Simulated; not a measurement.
LiSbWO6 — quadrupolar parameters

The cell is a COD entry.

```cif
data_LiSbWO6
_symmetry_space_group_name_H-M 'Pbcn'
_symmetry_Int_Tables_number 60
_cell_length_a 4.6664
_cell_length_b 17.4435
_cell_length_c 4.9941
_cell_angle_alpha 90.000
_cell_angle_beta 90.000
_cell_angle_gamma 90.000
loop_
_atom_site_label
_atom_site_type_symbol
_atom_site_symmetry_multiplicity
_atom_site_Wyckoff_symbol
_atom_site_fract_x
_atom_site_fract_y
_atom_site_fract_z
Li Li 4 c 0.0000 0.0569 0.2500
Sb Sb 4 c 0.0000 0.7184 0.2500
W W 4 c 0.0000 0.3980 0.2500
O13 O 8 d 0.2146 0.3652 0.5684
O21 O 8 d 0.2379 0.0413 0.6065
O29 O 8 d 0.2562 0.2069 0.5755
```

One atom of each set is listed.

Computed with an electronic-structure code: DFT, PBE, plane waves and PAW, scalar-relativistic, 420 eV cutoff, Γ-centred 5×2×5 k-points, Fermi–Dirac smearing 0.02 eV.

Conventions: |V_zz| ≥ |V_yy| ≥ |V_xx|, η = (V_xx − V_yy)/V_zz, C_Q = eQV_zz/h.

⁷Li: I = 3/2, Q = -40.10 mb; ¹²¹Sb: I = 5/2, Q = -543.0 mb; 17O: I = 5/2, Q = -25.58 mb. Quadrupole moments are those of Pyykkö's year-2017 table.

| site | atoms | first shell | V_zz (10²¹ V/m²) | η | C_Q (MHz) |
| --- | --- | --- | --- | --- | --- |
| Li | 4 | 6 O at 2.11–2.16 Å | 0.010 | 0.35 | -0.010 |
| Sb | 4 | 6 O at 1.97–1.99 Å | 5.36 | 0.89 | -70.4 |
| W | 4 | 4 O at 1.77–1.96 Å; also 2 O at 2.32 Å | 22.1 | 0.17 | – |
| O13 | 8 | 1 W at 1.96 Å, 1 Sb at 1.99 Å, 1 Li at 2.11 Å | -7.49 | 0.83 | 4.63 |
| O21 | 8 | 1 W at 1.77 Å, 2 Li at 2.12–2.16 Å | 2.03 | 0.29 | -1.26 |
| O29 | 8 | 2 Sb at 1.97–1.99 Å, 1 W at 2.32 Å; also 1 Li at 3.30 Å | -11.06 | 0.92 | 6.84 |

W has no stable isotope with a ground-state quadrupole moment in the table, so no C_Q is given.

The largest force is 1.4 eV/Å, so the atoms aren't at the calculated equilibrium and relaxing them would move these values. Without spin–orbit coupling the gradients at and beside W can be off by some per cent, at some sites by more. With these PAW files V_zz is typically within 2 to 3 % of all-electron values, but misses above 10 % occur on Sb.

Hardware: 1 thread of Arm Neoverse V2 (aarch64; 8 cores open to the job, memory cap 3.0 GiB, no GPU), a shared host with a load of 0.5 a core. Wall time 2.8 min, CPU time 2.8 min, peak memory 1.3 GiB.
